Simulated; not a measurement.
## K2S2O7: S-33 NMR of the central transition

Cell: a Materials Project structure (computed, not necessarily an observed phase), atoms as given.

```cif
data_K2S2O7
_symmetry_space_group_name_H-M 'C2/c'
_symmetry_Int_Tables_number 15
_cell_length_a 12.2482
_cell_length_b 7.2723
_cell_length_c 7.2622
_cell_angle_alpha 90.000
_cell_angle_beta 93.919
_cell_angle_gamma 90.000
loop_
_atom_site_label
_atom_site_type_symbol
_atom_site_symmetry_multiplicity
_atom_site_Wyckoff_symbol
_atom_site_fract_x
_atom_site_fract_y
_atom_site_fract_z
K K 8 f 0.3531 0.1470 0.1419
S S 8 f 0.3968 0.3203 0.6379
O9 O 8 f 0.1688 0.9744 0.9257
O11 O 8 f 0.6528 0.7930 0.2267
O14 O 8 f 0.4427 0.7875 0.9946
O15 O 4 e 0.5000 0.5742 0.2500
```

One atom of each set is listed; the run and its k-mesh use a cell of 22 atoms with edges of 7.12, 7.12, 7.26 Å.

Method: Kohn–Sham DFT, r2SCAN, plane waves and PAW, scalar-relativistic, 500 eV cutoff, Γ-centred 4×4×3 k-points, Fermi–Dirac smearing 0.02 eV.

S-33 has I = 3/2 and Q = -69.40 mb (Pyykkö 2018); at 23.5 T its Larmor frequency is ν₀ = 76.9 MHz. Only the quadrupole interaction is simulated: positions count from each site's isotropic chemical shift, and shift anisotropy, dipolar and J coupling are left out.

Simulated pattern of one S site (static powder, Gaussian broadening 10 kHz):

(offset (kHz), height): (-236.9, 0), (-220.6, 22), (-204.3, 67), (-188.0, 87), (-171.7, 100), (-155.5, 69), (-139.2, 58), (-122.9, 52), (-106.6, 48), (-90.3, 45), (-74.0, 44), (-57.7, 42), (-41.5, 42), (-25.2, 41), (-8.9, 41), (7.4, 34), (23.7, 34), (40.0, 37), (56.3, 41), (72.6, 49), (88.8, 67), (105.1, 96), (121.4, 25), (137.7, 0)

Q: Which |C_Q| and η does the pattern imply?

A: The pattern spans 337 kHz before broadening and its centre of gravity is at -59.4 kHz, which fixes P_Q; the places of the horns and steps fix η. That gives P_Q = 13.5 MHz, |C_Q| = 13.5 MHz and η = 0.11. The sign of C_Q can't be read from the pattern.

The largest force is 0.4 eV/Å, so the atoms aren't at the calculated equilibrium and relaxing them would move these values.

Cost: the run behind this (22 atoms in its input) took 1.8 min of wall time on one thread of Arm Neoverse V1. Launch command: `dft run input.yaml --threads 1 --pin off --max-ram 2560MiB --backend cpu --events-out ev --progress --plain --runs-dir out`. The host was shared, so the time is rough. The program was a development build.
